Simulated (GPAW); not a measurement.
Crystal: CaF2 (Fluorite).

```
CELL_PARAMETERS angstrom
0.00000 2.73100 2.73100
2.73100 0.00000 2.73100
2.73100 2.73100 0.00000
ATOMIC_POSITIONS crystal
Ca 0.00000 0.00000 0.00000
F 0.75000 0.75000 0.75000
F 0.25000 0.25000 0.25000
```

* Program: GPAW 26.7.0
* Task: single point
* Functional: PBEsol
* Potentials or basis: PAW data sets generated in the run's folder for this functional
* Cutoff: 800 eV
* Basis: pw
* k mesh: 8 × 8 × 8
* Occupations: fermi-dirac, width 0.05 eV
* Spin: no spin polarisation

On this cell: pressure -3.0 GPa; largest force zero by symmetry; band gap on the k mesh 7.09 eV, indirect (least direct gap 7.35 eV).

The same run follows on a disturbed copy (atoms moved at random, drawn with an rms of 0.05 Å):

```
CELL_PARAMETERS angstrom
0.00000 2.73100 2.73100
2.73100 0.00000 2.73100
2.73100 2.73100 0.00000
ATOMIC_POSITIONS crystal
Ca 0.01836 0.99261 0.98939
F 0.74299 0.75433 0.75807
F 0.25247 0.23975 0.24184
```

**Question.** What does the disturbed cell give?

**Answer.** The energy moves by +7.5 meV/atom; pressure -2.7 GPa; largest force 0.382 eV/Å; band gap on the k mesh 7.07 eV, indirect (least direct gap 7.33 eV).

Forces on the atoms (eV/Å):
```
Ca   0.158 -0.145 -0.200
F   -0.376  0.025  0.060
F    0.218  0.120  0.139
```

Stress tensor (GPa, compression positive):
```
-2.54  0.03  0.02
 0.03 -2.70  0.83
 0.02  0.83 -2.72
```

A k mesh can miss the band edges.

Run times: of two timed runs behind this (PBEsol single point; inputs of 3 atoms), the shorter needed 29 s of wall time and the longer 3.9 min, on one thread of Arm Neoverse V2. The hosts were shared with other jobs.
